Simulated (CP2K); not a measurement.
# Fe (Im-3m) in CP2K: reference runs

Aim: a first look at Fe with PBE, on the cell as given and on a disturbed one, then over a range of volumes.

All numbers are computed with CP2K 2026.2; they aren't measurements. Logs are shortened: lines on timing, memory, paths and dates and some standing lists are left out, and cuts for length are marked.

### 1 The structure

The structure is cubic, space group Im-3m (No. 229). Conventional cell: a = 2.886 Å, b = 2.886 Å, c = 2.886 Å, α = 90.00°, β = 90.00°, γ = 90.00°. Around Fe (site symmetry m-3m) lie 8 Fe at 2.50 Å.

### 2 Single point, PBE, collinear spin, ferromagnetic start

fe_scf.inp

```
&GLOBAL
  PROJECT fe_scf
  RUN_TYPE ENERGY_FORCE
  PRINT_LEVEL LOW
&END GLOBAL
&FORCE_EVAL
  METHOD QS
  STRESS_TENSOR ANALYTICAL
  &DFT
    BASIS_SET_FILE_NAME BASIS_MOLOPT_UZH
    POTENTIAL_FILE_NAME POTENTIAL_UZH
    UKS T
    MULTIPLICITY 5
    &MGRID
      CUTOFF 500
      REL_CUTOFF 60
      NGRIDS 4
    &END MGRID
    &QS
      METHOD GPW
      EPS_DEFAULT 1.0E-10
    &END QS
    &KPOINTS
      SCHEME MONKHORST-PACK 13 13 13
      GAMMA_CENTERED T
      SYMMETRY T
      SYMMETRY_BACKEND SPGLIB
    &END KPOINTS
    &SCF
      SCF_GUESS ATOMIC
      EPS_SCF 1.0E-6
      MAX_SCF 150
      ADDED_MOS 11 15
      CHOLESKY OFF
      EPS_EIGVAL 1.0E-7
      &DIAGONALIZATION ON
        ALGORITHM STANDARD
      &END DIAGONALIZATION
      &MIXING ON
        METHOD PULAY_MIXING
        ALPHA 0.4
        BETA 1.5
        NBUFFER 6
      &END MIXING
      &SMEAR ON
        METHOD FERMI_DIRAC
        ELECTRONIC_TEMPERATURE [K] 580.226
      &END SMEAR
    &END SCF
    &XC
      &XC_FUNCTIONAL PBE
      &END XC_FUNCTIONAL
    &END XC
    &PRINT
      &KPOINTS ON
      &END KPOINTS
      &MULLIKEN ON
      &END MULLIKEN
      &MO ON
        ENERGIES T
        OCCUPATION_NUMBERS T
        &EACH
          QS_SCF 0
        &END EACH
        ADD_LAST NUMERIC
      &END MO
      &LOWDIN ON
      &END LOWDIN
      &HIRSHFELD ON
        SHAPE_FUNCTION DENSITY
      &END HIRSHFELD
      &E_DENSITY_CUBE ON
        STRIDE 2
      &END E_DENSITY_CUBE
      &V_HARTREE_CUBE ON
        STRIDE 2
      &END V_HARTREE_CUBE
      &ELF_CUBE ON
        STRIDE 2
      &END ELF_CUBE
    &END PRINT
  &END DFT
  &SUBSYS
    &CELL
      ABC 2.4993493153 2.4993493153 2.4993493153
      ALPHA_BETA_GAMMA 109.4712206360 109.4712206336 109.4712206333
      PERIODIC XYZ
    &END CELL
    &COORD
      SCALED
      Fe  0.0000000000 0.0000000000 0.0000000000
    &END COORD
    &KIND Fe
      BASIS_SET TZVP-MOLOPT-PBE-GTH-q16
      POTENTIAL GTH-PBE-q16
      MAGNETIZATION 3.0
    &END KIND
    &PRINT
      &ATOMIC_COORDINATES ON
      &END ATOMIC_COORDINATES
      &CELL ON
      &END CELL
      &SYMMETRY ON
      &END SYMMETRY
    &END PRINT
  &END SUBSYS
  &PRINT
    &FORCES ON
    &END FORCES
    &STRESS_TENSOR ON
    &END STRESS_TENSOR
  &END PRINT
&END FORCE_EVAL
```

Potentials or basis: POTENTIAL_UZH Fe GTH-PBE-q16; TZVP-MOLOPT-PBE-GTH basis.

Command:

```console
> OMP_NUM_THREADS=2 cp2k.psmp -i fe_scf.inp -o fe_scf.out
```

fe_scf.out:

```text

 CP2K| version string:                                       CP2K version 2026.2
 CP2K| Input file name                                                fe_scf.inp

 GLOBAL| Force Environment number                                              1
 GLOBAL| Basis set file name                                    BASIS_MOLOPT_UZH
 GLOBAL| Potential file name                                       POTENTIAL_UZH
 GLOBAL| MM Potential file name                                     MM_POTENTIAL
 GLOBAL| Coordinate file name                                      __STD_INPUT__
 GLOBAL| Method name                                                        CP2K
 GLOBAL| Project name                                                     fe_scf
 GLOBAL| Run type                                                   ENERGY_FORCE
 GLOBAL| FFT library                                                       FFTW3
[... 5 lines left out ...]
 GLOBAL| Global print level                                                  LOW
 GLOBAL| Total number of message passing processes                             1
 GLOBAL| Number of threads for this process                                    2
 GLOBAL| CPU model name                                                  UNKNOWN

 CELL| Volume [angstrom^3]:                                            12.018741
 CELL| Vector a [angstrom]:       2.499     0.000     0.000   |a| =     2.499349
 CELL| Vector b [angstrom]:      -0.833     2.356     0.000   |b| =     2.499349
 CELL| Vector c [angstrom]:      -0.833    -1.178     2.041   |c| =     2.499349
 CELL| Angle (b,c), alpha [degree]:                                   109.471221
 CELL| Angle (a,c), beta  [degree]:                                   109.471221
 CELL| Angle (a,b), gamma [degree]:                                   109.471221
 CELL| Numerically orthorhombic:                                              NO
 CELL| Periodicity                                                           XYZ

 CELL_REF| Volume [angstrom^3]:                                        12.018741
 CELL_REF| Vector a [angstrom     2.499     0.000     0.000   |a| =     2.499349
 CELL_REF| Vector b [angstrom    -0.833     2.356     0.000   |b| =     2.499349
 CELL_REF| Vector c [angstrom    -0.833    -1.178     2.041   |c| =     2.499349
 CELL_REF| Angle (b,c), alpha [degree]:                               109.471221
 CELL_REF| Angle (a,c), beta  [degree]:                               109.471221
 CELL_REF| Angle (a,b), gamma [degree]:                               109.471221
 CELL_REF| Numerically orthorhombic:                                          NO
 CELL_REF| Periodicity                                                       XYZ
[... 9 lines left out ...]
 TOTAL NUMBERS AND MAXIMUM NUMBERS

  Total number of            - Atomic kinds:                                   1
                             - Atoms:                                          1
                             - Shell sets:                                     1
                             - Shells:                                        11
                             - Primitive Cartesian functions:                  6
                             - Cartesian basis functions:                     41
                             - Spherical basis functions:                     35

  Maximum angular momentum of- Orbital basis functions:                        3
                             - Local part of the GTH pseudopotential:          2
                             - Non-local part of the GTH pseudopotential:      3

 MODULE QUICKSTEP: ATOMIC COORDINATES IN ANGSTROM

   Atom Kind Element         X             Y             Z       Z(eff)     Mass
      1    1 Fe   26      0.000000      0.000000      0.000000  16.0000  55.8450

 Crystal Symmetry Information
       International Symbol:                                               Im-3m
       Point Group Symbol:                                                  m-3m
       Schoenflies Symbol:                                                  Oh^9
       Number of Symmetry Operations:                                         48

 SCF PARAMETERS         Density guess:                                    ATOMIC
                        --------------------------------------------------------
                        max_scf:                                             150
                        max_scf_history:                                       0
                        max_diis:                                              4
[... 5 lines left out ...]
                        --------------------------------------------------------
                        level_shift [a.u.]:                             0.000000
                        added MOs                                        11   15
                        --------------------------------------------------------
                        Mixing method:                              PULAY_MIXING
                                                charge density mixing in g-space
                        --------------------------------------------------------
[... 9 lines left out ...]
 *******************************************************************************
 BRILLOUIN| K-point scheme                                        Monkhorst-Pack
 BRILLOUIN| K-Point grid                                            13   13   13
 BRILLOUIN| Gamma-centered k-point mesh                                     ON
 BRILLOUIN| K-point symmetry accuracy                               0.100000E-05
 BRILLOUIN| K-Point point group symmetrization                                ON
 BRILLOUIN| Symmetry backend                                             SPGLIB
 BRILLOUIN| Symmetry reduction method                                    SPGLIB
[... 48 lines left out ...]
 Spin 1

 Number of electrons:                                                         10
 Number of occupied orbitals:                                                 10
 Number of molecular orbitals:                                                21

 Spin 2

 Number of electrons:                                                          6
 Number of occupied orbitals:                                                  6
 Number of molecular orbitals:                                                21

 Number of orbital functions:                                                 35
 Number of independent orbital functions:                                     35

 SCF WAVEFUNCTION OPTIMIZATION

  Step     Update method      Time    Convergence         Total energy    Change
  ------------------------------------------------------------------------------
     1 NoMix/Diag. 0.40E+00   17.1     0.96913118      -123.7866361465 -1.24E+02
     2 Pulay/Diag. 0.40E+00   13.2     0.02140540      -123.6854208866  1.01E-01
     3 Pulay/Diag. 0.40E+00   13.1     0.04423040      -123.6208200586  6.46E-02
     4 Pulay/Diag. 0.40E+00   13.3     0.01940387      -123.5770583776  4.38E-02
     5 Pulay/Diag. 0.40E+00   13.8     0.00457912      -123.6435963551 -6.65E-02
     6 Pulay/Diag. 0.40E+00   13.9     0.00412525      -123.6110239840  3.26E-02
     7 Pulay/Diag. 0.40E+00   13.6     0.00229893      -123.5865476326  2.45E-02
     8 Pulay/Diag. 0.40E+00   13.7     0.00060714      -123.5989002858 -1.24E-02
     9 Pulay/Diag. 0.40E+00   13.6     0.00100959      -123.5931027571  5.80E-03
    10 Pulay/Diag. 0.40E+00   13.5     0.00039068      -123.5910909942  2.01E-03
    11 Pulay/Diag. 0.40E+00   13.5     0.00028073      -123.5894217731  1.67E-03
    12 Pulay/Diag. 0.40E+00   14.3     0.00004266      -123.5919261418 -2.50E-03
    13 Pulay/Diag. 0.40E+00   14.0     0.00002116      -123.5915779250  3.48E-04
    14 Pulay/Diag. 0.40E+00   13.8     0.00001318      -123.5916097317 -3.18E-05
    15 Pulay/Diag. 0.40E+00   13.2     0.00000436      -123.5915519104  5.78E-05
    16 Pulay/Diag. 0.40E+00   13.3     0.00000147      -123.5915959638 -4.41E-05
    17 Pulay/Diag. 0.40E+00   13.3     0.00000182      -123.5916112865 -1.53E-05
    18 Pulay/Diag. 0.40E+00   13.3     0.00000009      -123.5916154655 -4.18E-06

  *** SCF run converged in    18 steps ***

  Electronic density on regular grids:        -15.9999999895        0.0000000105
  Core density on regular grids:               15.9999999996       -0.0000000004
  Total charge density on r-space grids:        0.0000000101
  Total charge density g-space grids:           0.0000000101

  Overlap energy of the core charge distribution:               0.00000000000000
  Self energy of the core charge distribution:               -200.62678238848400
  Core Hamiltonian energy:                                     56.14657279188404
  Hartree energy:                                              34.16878058409217
  Exchange-correlation energy:                                -13.27981260645619
  Electronic entropic energy:                                  -0.00037384659653
  Fermi energy:                                                 0.46424759700992

  Total energy:                                              -123.59161546549977
  Total energy (extrapolated to T->0):                       -123.59142854220151

 MO| ALPHA EIGENVALUES AND OCCUPATION NUMBERS FOR K POINT 1
 MO|
 MO|  Index      Eigenvalue [a.u.]        Eigenvalue [eV]             Occupation
 MO|      1              -2.771798             -75.424468               1.000000
 MO|      2              -1.529633             -41.623436               1.000000
 MO|      3              -1.529633             -41.623432               1.000000
 MO|      4              -1.528619             -41.595825               1.000000
 MO|      5               0.300262               8.170552               1.000000
 MO|      6               0.300262               8.170552               1.000000
[... 366 lines left out ...]
 MO|     20               2.560547              69.676040               0.000000
 MO|     21               2.599528              70.736761               0.000000
 MO| Sum:                                                               6.000000
 MO| E(Fermi):            0.464248 a.u.         12.632820 eV
 MO| Band gap:            0.181807 a.u.          4.947228 eV

 [... the levels of further k-points ...]

  Integrated spin density:                                          2.4851519987
  Integrated absolute spin density:                                 2.6392013206

 The sum of alpha and beta density is written in Cube    file format to the file:

 fe_scf-ELECTRON_DENSITY-1_0.cube

 The spin density is written in Cube    file format to the file:

 fe_scf-SPIN_DENSITY-1_0.cube

 !-----------------------------------------------------------------------------!
                     Mulliken Population Analysis

 #  Atom  Element  Kind  Atomic population (alpha,beta) Net charge  Spin moment
       1     Fe       1         9.242576     6.757424     0.000000     2.485152
 # Total charge and spin        9.242576     6.757424     0.000000     2.485152

 !-----------------------------------------------------------------------------!

 !-----------------------------------------------------------------------------!
                           Hirshfeld Charges

  #Atom  Element  Kind  Ref Charge     Population       Spin moment  Net charge
      1       Fe     1      16.000    9.243   6.757            2.485     -0.000

  Total Charge                                                           -0.000
 !-----------------------------------------------------------------------------!

 LOWDIN POPULATION ANALYSIS

 #  Atom  Element  Kind  Atomic population (alpha,beta) Net charge  Spin moment
       1     Fe       1         9.242576     6.757424    -0.000000     2.485152
 # Total charge and spin        9.242576     6.757424    -0.000000     2.485152

               ----- ELF is computed on the real space grid -----

 ELF is written in Cube    file format to the file:

 fe_scf-ELF_S1-1_0.cube

 ELF is written in Cube    file format to the file:

 fe_scf-ELF_S2-1_0.cube

 ENERGY| Total FORCE_EVAL ( QS ) energy [hartree]           -123.591608919679985

 FORCES| Atomic forces [hartree/bohr]
 FORCES|   Atom     x               y               z               |f|
 FORCES|      1  1.06431493E-14 -1.36660663E-14  2.27512784E-15   1.74703807E-14
 FORCES| Sum     1.06431493E-14 -1.36660663E-14  2.27512784E-15
 FORCES| Total atomic force                                       1.74703807E-14

 STRESS| Analytical stress tensor [bar]
 STRESS|                        x                   y                   z
 STRESS|      x       -3.35916409772E+04   2.89916443245E+01   5.00894648394E+01
 STRESS|      y        2.89916443245E+01  -3.35719001327E+04   7.01120655250E+01
 STRESS|      z        5.00894648394E+01   7.01120655250E+01  -3.34906138619E+04
 STRESS| 1/3 Trace                                            -3.35513849906E+04
 STRESS| Determinant                                          -3.77682669537E+13

 STRESS| Eigenvectors and eigenvalues of the analytical stress tensor [bar]
 STRESS|                        1                   2                   3
 STRESS| Eigenvalues  -3.36124083373E+04  -3.36121944968E+04  -3.34295521378E+04
 STRESS|      x           0.677980242454      0.653659213012      0.336262433355
 STRESS|      y          -0.722215440323      0.507124471879      0.470350537133
 STRESS|      z           0.136922053014     -0.561742292573      0.815903148746
```

Run time: 4.6 min. Hardware: 2 threads of Arm Neoverse V1, shared host; peak memory 0.34 GiB.

Results:

| Property | Result |
| --- | --- |
| Free energy | -3363.0987 eV |
| Pressure | -3.4 GPa |
| Net moment | 2.49 μB per cell |
| Absolute moment | 2.64 μB per cell |
| Site moments | Fe +2.49 μB |

Caveat: the basis of atomic orbitals isn't converged, which shifts pressures, moduli and gaps.

(Continued in part 2 of 3.)
